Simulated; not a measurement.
Input and command of a calculation (plane waves; scalar-relativistic PAW potentials unless the input names others):

```yaml
crystal:
  lattice:
    - [3.5284832859, 0.0, 0.0]
    - [0.0, 3.5284832859, 0.0]
    - [0.0, 0.0, 3.4135825986]
  atoms:
    - { symbol: Ca, position: [0.0, 0.0, 0.5] }
    - { symbol: F, position: [0.0, 0.5, 0.0] }
    - { symbol: F, position: [0.5, 0.0, 0.0] }
basis:
  ecutwfc: "80 eV"
kpoints:
  mp_grid: { grid: [8, 8, 8] }
hamiltonian:
  xc: r2scan
scf:
  occupations: { method: gaussian, width: 0.05 }
  max_iter: 100
output:
  forces: true
  eigenvalues: true
  stress: true
```

```bash
dft run input.yaml --threads 1 --pin off --max-ram 2560MiB --backend cpu --events-out ev --progress --plain --runs-dir out
```

Abridged log:
```
Basis set: ecut = 80 eV, 81 PW (Γ), exchange–correlation on 48×48×40 points (64 copies of the dense FFT grid, shifted against one another)
Bands: 16, of which v1, the nominal top of the filled ones, is band 12 counted from 1 (11 counted from 0)
Symmetry: 16 space group operations
k-points: 75 of 512
SCF iter   1: F=—  HF=-3241.774199 eV  |F-HF|=—  |Δ(HF+E_count)|=         —  Δρ=9.60e-1  dr2=2.60e2  dr2_τ=2.04e1  ethr=1.77e-3  ⟨swp⟩=6.0  Hψ=6129  notcnv=0
SCF iter   2: F=—  HF=-3104.213232 eV  |F-HF|=—  |Δ(HF+E_count)|=    1.38e2  Δρ=6.09e-2  dr2=1.59e0  dr2_τ=3.59e0  ethr=1.77e-3  ⟨swp⟩=4.0  Hψ=4022  notcnv=0  defer=19
SCF iter   3: F=—  HF=-3104.792192 eV  |F-HF|=—  |Δ(HF+E_count)|=   5.79e-1  Δρ=1.55e-2  dr2=7.51e-2  dr2_τ=1.69e-2  ethr=1.77e-3  ⟨swp⟩=2.5  Hψ=2722  notcnv=0  defer=1
SCF iter   4: F=—  HF=-3104.930186 eV  |F-HF|=—  |Δ(HF+E_count)|=   1.38e-1  Δρ=1.37e-3  dr2=4.85e-4  dr2_τ=6.30e-5  ethr=3.13e-4  ⟨swp⟩=2.7  Hψ=2293  notcnv=0  defer=1
SCF iter   5: F=—  HF=-3104.930560 eV  |F-HF|=—  |Δ(HF+E_count)|=   3.74e-4  Δρ=5.65e-5  dr2=1.54e-6  dr2_τ=1.58e-7  ethr=2.02e-6  ⟨swp⟩=2.1  Hψ=1623  notcnv=0  defer=1
SCF iter   6: F=—  HF=-3104.930559 eV  |F-HF|=—  |Δ(HF+E_count)|=   2.35e-7  Δρ=7.84e-6  dr2=2.25e-8  dr2_τ=5.56e-10  ethr=4.17e-10  ⟨swp⟩=6.2  Hψ=5825  notcnv=0
SCF iter   7: F=-3104.930559 eV  HF=-3104.930559 eV  |F-HF|=8.32e-11  |Δ(HF+E_count)|=   1.89e-9  Δρ=4.65e-7  dr2=1.27e-10  dr2_τ=7.23e-12  ethr=9.38e-11  ⟨swp⟩=1.5  Hψ=3543  notcnv=0
SCF 1 converged in 7 iterations: F = -3104.930559 eV  dr2 = 1.27e-10
SCF converged after 7 iterations
Free energy (F): -3104.930559 eV
Harris-Foulkes:  -3104.930559 eV  (|F-HF|=8.32e-11)
Internal energy: -3104.930384 eV  (E = F + TS)
E sigma→0 (E₀):  -3104.930472 eV
Entropy (-TS):   -0.000176 eV (-0.059 meV/atom)
Fermi energy:    11.035478 eV
--- Forces (eV/Å), atoms counted from 1 ---
  atom   1  Ca     0.00000000     0.00000000     0.00000000
  atom   2  F      0.00000000     0.00000000     0.00000000
  atom   3  F      0.00000000     0.00000000     0.00000000
--- Stress (GPa, compression-positive) ---
      -13.730139       0.000000       0.000000
        0.000000     -13.730139       0.000000
        0.000000       0.000000     -60.330269
  P = ⅓ Tr σ = -29.2635 GPa (-292.635 kbar)
```

Question: What is wrong with this input?

Answer: The fault is a cutoff far too low (basis.ecutwfc: 500 → "80 eV", the first being the value of the sound run). Setting it back cures it. The log, from which this was withheld above, says: «Warning: basis.ecutwfc = 80 eV is below the records' recommended 500 eV, and the density's cutoff is lower with it unless basis.ecutrho_ratio is high enough to keep the records' density cutoff: compare with a run at a higher cutoff» The run converged all the same, with an energy at zero smearing 113.9 eV/atom above the reference's, pressure -29.26 GPa, largest force 0.000 eV/Å, no gap on the mesh, so convergence alone doesn't show that an input is right. A reference run from the same start on usual settings converged with pressure -3.94 GPa, largest force 0.000 eV/Å, gap on the mesh 4.26 eV.

The run took 1 s on 1 thread of Arm Neoverse V2, on a shared host, peak memory 0.24 GiB.